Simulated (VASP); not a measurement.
# ScAl (Pm-3m) in VASP: a series of runs

Runs on ScAl. Level: PBE. Tasks: single point, relaxation of cell and atoms.

All numbers are computed with VASP 6.6.1; they aren't measurements. Logs are shortened: lines on timing, memory, paths and dates and some standing lists are left out, and cuts for length are marked.

### Step 1. The structure

The structure is cubic, space group Pm-3m (No. 221). The conventional cell has a = 3.379 Å, b = 3.379 Å, c = 3.379 Å, α = 90.00°, β = 90.00°, γ = 90.00°. Sc (site symmetry m-3m) has 8 Al at 2.93 Å as nearest neighbours. Al (site symmetry m-3m) has 8 Sc at 2.93 Å as nearest neighbours.

The cell comes from a database or a generator and needn't be the stable form of this composition.

### Step 2. Single point, PBE

File INCAR:

```
PREC = Accurate
ENCUT = 520
EDIFF = 1E-7
ISMEAR = 0
SIGMA = 0.1
LREAL = F
LASPH = T
NELM = 100
ALGO = Normal
ISIF = 2
LWAVE = F
LCHARG = F
GGA = PE
NBANDS = 14
```

File KPOINTS:

```
regular mesh
0
Gamma
  16 16 16
```

File POSCAR:

```
ScAl
1.0
    3.3792815618      0.0000000000      0.0000000000
    0.0000000000      3.3792815618      0.0000000000
    0.0000000000      0.0000000000      3.3792815618
Sc Al
1 1
Direct
    0.5000000000      0.5000000000      0.5000000000
    0.0000000000      0.0000000000      0.0000000000
```

Potentials or basis: VASP PAW PBE potentials, release 64 (Sc_sv, Al).

Launch:

```sh
$ cat potpaw_PBE.64/Sc_sv/POTCAR potpaw_PBE.64/Al/POTCAR > POTCAR
$ mpirun -np 1 vasp_std > vasp.out
```

OUTCAR:

```text
PREC = Accurate
   ENCUT = 520
   EDIFF = 1E-7
   ISMEAR = 0
   LREAL = F
   LASPH = T
   NELM = 100
   ISIF = 2
   GGA = PE

 ion  position               nearest neighbor table
   1  0.500  0.500  0.500-   2 2.93   2 2.93   2 2.93   2 2.93   2 2.93   2 2.93   2 2.93   2 2.93

   2  0.000  0.000  0.000-   1 2.93   1 2.93   1 2.93   1 2.93   1 2.93   1 2.93   1 2.93   1 2.93

  LATTYP: Found a simple cubic cell.
 ALAT       =     3.3792815618

  Lattice vectors:

 A1 = (   3.3792815618,   0.0000000000,   0.0000000000)
 A2 = (   0.0000000000,   3.3792815618,   0.0000000000)
 A3 = (   0.0000000000,   0.0000000000,   3.3792815618)

Analysis of symmetry for initial positions (statically):
=====================================================================
 Subroutine PRICEL returns:
 Original cell was already a primitive cell.

 Routine SETGRP: Setting up the symmetry group for a
 simple cubic supercell.

 Subroutine GETGRP returns: Found 48 space group operations
 (whereof 48 operations were pure point group operations)
 out of a pool of 48 trial point group operations.

The static configuration has the point symmetry O_h .

Analysis of symmetry for dynamics (positions and initial velocities):
=====================================================================
 Subroutine PRICEL returns:
 Original cell was already a primitive cell.

 Routine SETGRP: Setting up the symmetry group for a
 simple cubic supercell.

 Subroutine GETGRP returns: Found 48 space group operations
 (whereof 48 operations were pure point group operations)
 out of a pool of 48 trial point group operations.

The dynamic configuration has the point symmetry O_h .

 Subroutine INISYM returns: Found 48 space group operations
 (whereof 48 operations are pure point group operations),
 and found     1 'primitive' translations

----------------------------------------------------------------------------------------

                                     Primitive cell

  volume of cell :      38.5899

  direct lattice vectors                    reciprocal lattice vectors
     3.379281562  0.000000000  0.000000000     0.295920888  0.000000000  0.000000000
     0.000000000  3.379281562  0.000000000     0.000000000  0.295920888  0.000000000
     0.000000000  0.000000000  3.379281562     0.000000000  0.000000000  0.295920888

  length of vectors
     3.379281562  3.379281562  3.379281562     0.295920888  0.295920888  0.295920888

[... 79 lines left out ...]
   NELM   =    100;   NELMIN=  2; NELMDL= -5     # of ELM steps
   EDIFF  = 0.1E-06   stopping-criterion for ELM
   LREAL  =      F    real-space projection
[... 7 lines left out ...]
   TEBEG  =    0.0;   TEEND  =   0.0 temperature during run
   PSTRESS=    0.0 pullay stress
   NELECT =      14.0000    total number of electrons
   NUPDOWN=      -1.0000    fix difference up-down
   EMIN   =  10.00;   EMAX   =-10.00  energy-range for DOS
   EFERMI =   0.00;   METHOD = LEGACY
   ISMEAR =     0;   SIGMA  =   0.10  broadening in eV -4-tet -1-fermi 0-gaus
   EFERMI_NEDOS =   21; number of points for ismear=-14 and -15
   IALGO  =     38    algorithm
   IMIX   =      4    mixing-type and parameters
     AMIX     =   0.40;   BMIX     =  1.00
     AMIX_MAG =   1.60;   BMIX_MAG =  1.00
  volume/ion in A,a.u.               =      19.29       130.21
  Fermi-wavevector in a.u.,A,eV,Ry     =   1.167597  2.206439 18.548602  1.363284
  Thomas-Fermi vector in A             =   2.304095
   LORBIT       =      0    0 simple, 1 ext, 2 COOP (PROOUT), +10 PAW based schemes
   GGA     = PE    functional components
   LHFCALC =     F    Hartree Fock is set to
   AEXX    =    0.0000 exact exchange contribution
   IVDW    =     0    specifies the selected vdW correction
   LEPSILON=     F    determine dielectric tensor
   LRPA    =     F    only Hartree local field effects (RPA)
 non-spin polarized calculation
 Gauss-broadening in eV      SIGMA  =   0.10
  energy-cutoff  :      520.00
  volume of cell :       38.59
 maximum number of plane-waves:      1064
 NGX is ok and might be reduce to    28
   NGX = 13   NGY = 13   NGZ = 13

 number of electron      14.0000001 magnetization

 Free energy of the ion-electron system (eV)
  ---------------------------------------------------
  ext. energy  EPLUGINS =         0.00000000
  ---------------------------------------------------
  free energy    TOTEN  =       -10.89035072 eV

  energy without entropy =      -10.88608940  energy(sigma->0) =      -10.88822006

 E-fermi :   6.0083     XC(G=0): -10.2790

 val. band max:        5.9990480835   @ k =   0.5000   0.4375   0.1875
 cond. band min:       6.0088083974   @ k =   0.5000   0.4375   0.4375
 fundamental gap:      0.0097603139
 Fermi energy:         6.0083086360

 k-point     1 :       0.0000    0.0000    0.0000
  band No.  band energies     occupation
      1     -43.4808      2.00000
      2     -22.0650      2.00000
      3     -22.0650      2.00000
      4     -22.0650      2.00000
      5      -2.4429      2.00000
      6       5.3453      2.00000
      7       5.3453      2.00000
      8       8.6813      0.00000
      9       8.6813      0.00000
     10       8.6813      0.00000
     11       9.6944      0.00000
     12       9.6944      0.00000
     13       9.6944      0.00000
     14      14.5241      0.00000
[... 377 lines left out ...]
      1     -43.4647      2.00000
      2     -22.2340      2.00000
      3     -22.0736      2.00000
      4     -22.0472      2.00000
      5       0.4183      2.00000
      6       1.6950      2.00000
      7       6.3360      0.00000
      8       6.3385      0.00000
      9       6.8670      0.00000
     10       8.6393      0.00000
     11       9.7355      0.00000
     12      12.0659      0.00000
     13      13.3793      0.00000
     14      13.7973      0.00000

 [... further k-points ...]
[... 5 lines left out ...]
  --------------------------------------------------------------------------------------
  -------------------------------------------------------------------------------------
  Total        0.0157751      0.0157751      0.0157751      0.0000000      0.0000000      0.0000000
  in kB        0.6549533      0.6549533      0.6549533      0.0000000      0.0000000      0.0000000
  external PRESSURE =       0.6549533 kB  Pullay stress =       0.0000000 kB

 VOLUME and BASIS-vectors are now :
 -----------------------------------------------------------------------------
  energy-cutoff  :      520.00
  volume of cell :       38.59
      direct lattice vectors                 reciprocal lattice vectors
     3.379281562  0.000000000  0.000000000     0.295920888  0.000000000  0.000000000
     0.000000000  3.379281562  0.000000000     0.000000000  0.295920888  0.000000000
     0.000000000  0.000000000  3.379281562     0.000000000  0.000000000  0.295920888

 POSITION                                       TOTAL-FORCE (eV/Angst)
 -----------------------------------------------------------------------------------
      1.68964      1.68964      1.68964         0.000000      0.000000      0.000000
      0.00000      0.00000      0.00000         0.000000      0.000000      0.000000
 -----------------------------------------------------------------------------------
    total drift:                                0.000000      0.000000      0.000000

  FREE ENERGIE OF THE ION-ELECTRON SYSTEM (eV)
  ---------------------------------------------------
  free  energy   TOTEN  =       -10.8903507176 eV

  energy  without entropy=      -10.8860893955  energy(sigma->0) =      -10.88822006
```

OSZICAR:

```text
N       E                     dE             d eps       ncg     rms          rms(c)
DAV:   1     0.120210679587E+03    0.12021E+03   -0.67062E+03  4764   0.937E+02
DAV:   2    -0.880508914778E+01   -0.12902E+03   -0.12536E+03  4634   0.311E+02
DAV:   3    -0.119568268798E+02   -0.31517E+01   -0.30795E+01  6766   0.593E+01
DAV:   4    -0.120343522528E+02   -0.77525E-01   -0.77409E-01  5542   0.804E+00
DAV:   5    -0.120378181021E+02   -0.34658E-02   -0.34657E-02  7008   0.160E+00    0.723E+00
DAV:   6    -0.109396496637E+02    0.10982E+01   -0.18704E+00  7112   0.197E+01    0.201E+00
DAV:   7    -0.109029754790E+02    0.36674E-01   -0.89998E-02  7608   0.281E+00    0.926E-01
DAV:   8    -0.108909790478E+02    0.11996E-01   -0.15193E-02  6450   0.136E+00    0.230E-01
DAV:   9    -0.108904154356E+02    0.56361E-03   -0.21551E-03  7106   0.764E-01    0.112E-01
DAV:  10    -0.108903744319E+02    0.41004E-04   -0.40633E-04  7000   0.292E-01    0.368E-02
DAV:  11    -0.108903514174E+02    0.23014E-04   -0.81512E-05  7028   0.145E-01    0.859E-03
DAV:  12    -0.108903507311E+02    0.68637E-06   -0.50049E-06  7036   0.335E-02    0.398E-03
DAV:  13    -0.108903507176E+02    0.13527E-07   -0.71549E-08  3808   0.366E-03
   1 F= -.10890351E+02 E0= -.10888220E+02  d E =-.426132E-02
```

stdout:

```text
POSCAR found type information on POSCAR ScAl
 POSCAR found :  2 types and       2 ions
 scaLAPACK will be used
 LDA part: xc-table for (Slater+PW92), standard interpolation
 POSCAR, INCAR and KPOINTS ok, starting setup
 FFT: planning ... GRIDC
 FFT: planning ... GRID_SOFT
 FFT: planning ... GRID
 WAVECAR not read
 entering main loop
```

It took 49 s on 1 thread of Intel Xeon Platinum 8488C (Sapphire Rapids), shared host; peak memory 0.22 GiB.

Results:

```
Free energy            : -10.8904 eV
Pressure               : 0.1 GPa
Band gap on the k mesh : none (metal or under the smearing width)
```

Levels at points of the mesh, in eV from the Fermi level:
| k point | band 4 | band 5 | band 6 | band 7 | band 8 | band 9 | band 10 | band 11 |
| --- | --- | --- | --- | --- | --- | --- | --- | --- |
| (0.00, 0.00, 0.00) | -28.07 | -8.45 | -0.66 | -0.66 | 2.67 | 2.67 | 2.67 | 3.69 |
| (0.50, 0.00, 0.00) | -28.06 | -5.69 | -4.55 | 0.27 | 0.77 | 0.77 | 2.90 | 3.74 |
| (0.50, 0.50, 0.00) | -28.04 | -4.71 | -1.88 | -1.88 | -0.83 | 1.52 | 1.52 | 3.63 |
| (0.50, 0.50, 0.50) | -28.20 | -2.54 | -2.54 | -2.54 | -0.52 | 2.87 | 2.87 | 2.87 |

### Step 3. Relaxation of cell and atoms, PBE

This run uses another cell than the first one, of 19.14 Å³/atom, 0.992 times its volume.

File INCAR:

```
SYSTEM = ScAl
PREC     = Accurate       ! precision mode
ENCUT    = 600            ! plane-wave cutoff, eV
EDIFF    = 1E-7           ! SCF threshold, eV
ISMEAR   = 0              ! smearing method
SIGMA    = 0.1            ! smearing width, eV
LREAL    = .False.        ! projectors in reciprocal space
LASPH    = .True.         ! aspherical terms in the spheres
NELM     = 100            ! most SCF steps
ALGO     = Normal         ! electronic algorithm
ISIF     = 3              ! what is computed and relaxed
LWAVE    = .False.        ! write WAVECAR
LCHARG   = .False.        ! write CHGCAR
GGA      = PE             ! functional
IBRION   = 2              ! ionic algorithm
NSW      = 100            ! ionic steps
EDIFFG   = -0.01          ! ionic threshold
```

File KPOINTS:

```
Automatic mesh
0
Gamma
  16 16 16
  0 0 0
```

File POSCAR:

```
ScAl
1.0
    3.3703489300      0.0000000000      0.0000000000
    0.0000000000      3.3703489300      0.0000000000
    0.0000000000      0.0000000000      3.3703489300
Sc Al
1 1
Direct
    0.5000000000      0.5000000000      0.5000000000
    0.0000000000      0.0000000000      0.0000000000
```

Potentials or basis: VASP PAW PBE potentials, release 64 (Sc_sv, Al).

Launch:

```sh
$ cat potpaw_PBE.64/Sc_sv/POTCAR potpaw_PBE.64/Al/POTCAR > POTCAR
$ mpirun -np 1 vasp_std > vasp.out
```

OUTCAR:

```text
SYSTEM = ScAl
   PREC = Accurate
   ENCUT = 600
   EDIFF = 1E-7
   ISMEAR = 0
   LREAL = .False.
   LASPH = .True.
   NELM = 100
   ISIF = 3
   GGA = PE
   IBRION = 2
   NSW = 100
   EDIFFG = -0.01

 ion  position               nearest neighbor table
   1  0.500  0.500  0.500-   2 2.92   2 2.92   2 2.92   2 2.92   2 2.92   2 2.92   2 2.92   2 2.92

   2  0.000  0.000  0.000-   1 2.92   1 2.92   1 2.92   1 2.92   1 2.92   1 2.92   1 2.92   1 2.92

  LATTYP: Found a simple cubic cell.
 ALAT       =     3.3703489300

  Lattice vectors:

 A1 = (   3.3703489300,   0.0000000000,   0.0000000000)
 A2 = (   0.0000000000,   3.3703489300,   0.0000000000)
 A3 = (   0.0000000000,   0.0000000000,   3.3703489300)

Analysis of symmetry for initial positions (statically):
=====================================================================
 Subroutine PRICEL returns:
 Original cell was already a primitive cell.

 Routine SETGRP: Setting up the symmetry group for a
 simple cubic supercell.

 Subroutine GETGRP returns: Found 48 space group operations
 (whereof 48 operations were pure point group operations)
 out of a pool of 48 trial point group operations.

The static configuration has the point symmetry O_h .

[... 172 lines left out ...]
  in kB        7.1491405      7.1491405      7.1491405     -0.0000000      0.0000000     -0.0000000
  external PRESSURE =       7.1491405 kB  Pullay stress =       0.0000000 kB
[... 59 lines left out ...]
--------------------------------------- Ionic step        3  -------------------------------------------

 number of electron      14.0000001 magnetization

 Free energy of the ion-electron system (eV)
  ---------------------------------------------------
  ext. energy  EPLUGINS =         0.00000000
  ---------------------------------------------------
  free energy    TOTEN  =       -10.89075290 eV

  energy without entropy =      -10.88648251  energy(sigma->0) =      -10.88861770

 E-fermi :   5.9976     XC(G=0): -10.2738

 val. band max:        5.9930078859   @ k =   0.5000   0.4375   0.4375
 cond. band min:       6.0159630028   @ k =   0.4375   0.3750   0.0625
 fundamental gap:      0.0229551169
 Fermi energy:         5.9976370106

 k-point     1 :       0.0000    0.0000    0.0000
  band No.  band energies     occupation
      1     -43.4952      2.00000
      2     -22.0797      2.00000
      3     -22.0797      2.00000
      4     -22.0797      2.00000
      5      -2.4481      2.00000
      6       5.3368      2.00000
      7       5.3368      2.00000
      8       8.6666      0.00000
      9       8.6666      0.00000
     10       8.6666      0.00000
     11       9.6784      0.00000
[... 309 lines left out ...]
 k-point    24 :       0.5000    0.1250    0.0000
  band No.  band energies     occupation
      1     -43.4792      2.00000
      2     -22.2479      2.00000
      3     -22.0883      2.00000
      4     -22.0621      2.00000
      5       0.4094      2.00000
      6       1.6874      2.00000
      7       6.3255      0.00000
      8       6.3275      0.00000
      9       6.8553      0.00000
     10       8.6247      0.00000
     11       9.7186      0.00000

 [... further k-points ...]
[... 5 lines left out ...]
  --------------------------------------------------------------------------------------
  -------------------------------------------------------------------------------------
  Total        0.0004024      0.0004024      0.0004024      0.0000000      0.0000000      0.0000000
  in kB        0.0166859      0.0166859      0.0166859      0.0000000      0.0000000      0.0000000
  external PRESSURE =       0.0166859 kB  Pullay stress =       0.0000000 kB
[... 17 lines left out ...]
  FREE ENERGIE OF THE ION-ELECTRON SYSTEM (eV)
  ---------------------------------------------------
  free  energy   TOTEN  =       -10.8907528966 eV

  energy  without entropy=      -10.8864825125  energy(sigma->0) =      -10.88861770

 reached required accuracy - stopping structural energy minimisation
```

Run time: 88 s. Hardware: 1 thread of Intel Xeon Platinum 8488C (Sapphire Rapids), shared host; peak memory 0.23 GiB.

What came out:

```
Free energy                            : -10.8908 eV
Relaxed volume                         : 19.32 Å³/atom
Relaxed cell                           : a = 3.381 Å, b = 3.381 Å, c = 3.381 Å, α = 90.00°, β = 90.00°, γ = 90.00°
Space group after relaxing (to 0.05 Å) : Pm-3m (No. 221)
Energy gained by relaxing              : 0.4 meV/atom
Ionic steps                            : 3
Pressure after relaxing                : 0.0 GPa
Band gap on the k mesh                 : none (metal or under the smearing width)
```

The path:
| step | energy change (eV) | largest force (eV/Å) | pressure (GPa) | volume (Å³) |
| --- | --- | --- | --- | --- |
| 1 | 0.0000 | 0.0000 | 0.71 | 38.28 |
| 2 | -0.0007 | 0.0000 | -0.23 | 38.76 |
| 3 | -0.0008 | 0.0000 | 0.00 | 38.64 |

Final structure:
```cif
data_structure
_symmetry_space_group_name_H-M 'P 1'
_symmetry_Int_Tables_number 1
_cell_length_a 3.3808
_cell_length_b 3.3808
_cell_length_c 3.3808
_cell_angle_alpha 90.000
_cell_angle_beta 90.000
_cell_angle_gamma 90.000
_cell_volume 38.64
loop_
_atom_site_label
_atom_site_type_symbol
_atom_site_fract_x
_atom_site_fract_y
_atom_site_fract_z
_atom_site_occupancy
Sc1 Sc 0.50000 0.50000 0.50000 1
Al1 Al 0.00000 0.00000 0.00000 1
```

### Step 4. Single point, PBE

This run uses another cell than the first one, of 19.14 Å³/atom, 0.992 times its volume.

File INCAR:

```
SYSTEM = ScAl
ALGO     = Normal         ! electronic algorithm
EDIFF    = 1E-6           ! SCF threshold, eV
ENCUT    = 520            ! plane-wave cutoff, eV
GGA      = PE             ! functional
ISIF     = 2              ! what is computed and relaxed
ISMEAR   = 0              ! smearing method
LASPH    = .True.         ! aspherical terms in the spheres
LCHARG   = .False.        ! write CHGCAR
LREAL    = .False.        ! projectors in reciprocal space
LWAVE    = .False.        ! write WAVECAR
NBANDS   = 14             ! bands
NELM     = 60             ! most SCF steps
PREC     = Accurate       ! precision mode
SIGMA    = 0.1            ! smearing width, eV
```

File KPOINTS:

```
k-points
0
Gamma
  6 6 6
  0 0 0
```

POSCAR is that of step 3.

Launch:

```sh
$ cat potpaw_PBE.64/Sc_sv/POTCAR potpaw_PBE.64/Al/POTCAR > POTCAR
$ mpirun -np 1 vasp_std > vasp.out
```

It took 7.6 s on 1 thread of Intel Xeon Platinum 8488C (Sapphire Rapids), shared host; peak memory 0.15 GiB.

Results (log left out):

```
Free energy            : -10.8859 eV
Pressure               : 0.7 GPa
Band gap on the k mesh : none (metal or under the smearing width)
```

Levels at points of the mesh, in eV from the Fermi level:
| k point | band 4 | band 5 | band 6 | band 7 | band 8 | band 9 | band 10 | band 11 |
| --- | --- | --- | --- | --- | --- | --- | --- | --- |
| (0.00, 0.00, 0.00) | -28.07 | -8.51 | -0.70 | -0.70 | 2.68 | 2.68 | 2.68 | 3.69 |
| (0.50, 0.00, 0.00) | -28.05 | -5.73 | -4.59 | 0.24 | 0.75 | 0.75 | 2.90 | 3.76 |
| (0.50, 0.50, 0.00) | -28.04 | -4.75 | -1.90 | -1.90 | -0.86 | 1.50 | 1.50 | 3.64 |
| (0.50, 0.50, 0.50) | -28.20 | -2.58 | -2.58 | -2.58 | -0.51 | 2.87 | 2.87 | 2.87 |

### Step 5. Overview

| task | cell | k mesh | cutoff (eV) | gap on the mesh (eV) | pressure (GPa) |
| --- | --- | --- | --- | --- | --- |
| single point | Pm-3m, 19.29 Å³/atom | 16 × 16 × 16 | 520 | none | 0.1 |
| relaxation of cell and atoms | relaxed | 16 × 16 × 16 | 600 | none | 0.0 |
| single point | Pm-3m, 19.14 Å³/atom | 6 × 6 × 6 | 520 | none | 0.7 |

Alike in all rows: level PBE; potentials or basis VASP PAW PBE potentials, release 64 (Sc_sv, Al); no spin polarisation; smearing gaussian 0.1 eV.

Total energies depend on the potentials used, so only differences within one code and one set of settings carry meaning.
